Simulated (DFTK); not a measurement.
## CaF2 (Fluorite) in DFTK: the effect of target pressure

The system is CaF2 (Fluorite).

```
Ca F
1.0
     0.00000    2.73100    2.73100
     2.73100    0.00000    2.73100
     2.73100    2.73100    0.00000
Ca F
1 2
Direct
  0.00000 0.00000 0.00000
  0.75000 0.75000 0.75000
  0.25000 0.25000 0.25000
```

Alike in all runs:

- Program: DFTK 0.8.2
- Task: relaxation of cell and atoms
- Functional: PBE
- Potentials or basis: dojo.nc.sr.pbe.v0_4_1.standard.upf (PBE)
- Cutoff: 1306 eV
- k mesh: 5 × 5 × 5
- Occupations: fermi-dirac, width 0.05 eV
- Spin: no spin polarisation

Each run relaxes the cell or the atoms first.

Task: One run gave: relaxed volume 12.56 Å³/atom; gap on the mesh 7.89 eV. Which target pressure did it use?
A. 0 GPa
B. 10 GPa
C. 5 GPa

Result: B.

```tsv
target pressure	relaxed volume (Å³/atom)	gap on the mesh (eV)
0 GPa	13.89	7.26
5 GPa	13.13	7.60
10 GPa	12.56	7.89
```

Caveats: an odd mesh through Γ misses points on the zone boundary, where band edges often lie.

Cost: 3 timed runs behind this (PBE cell relaxation; inputs of 3 atoms) took 3 to 3.7 min of wall time each, on one thread of Intel Xeon 6975P-C (Granite Rapids). Launch command: `julia --threads=1 run.jl`. The hosts were shared with other jobs, which can slow a run.
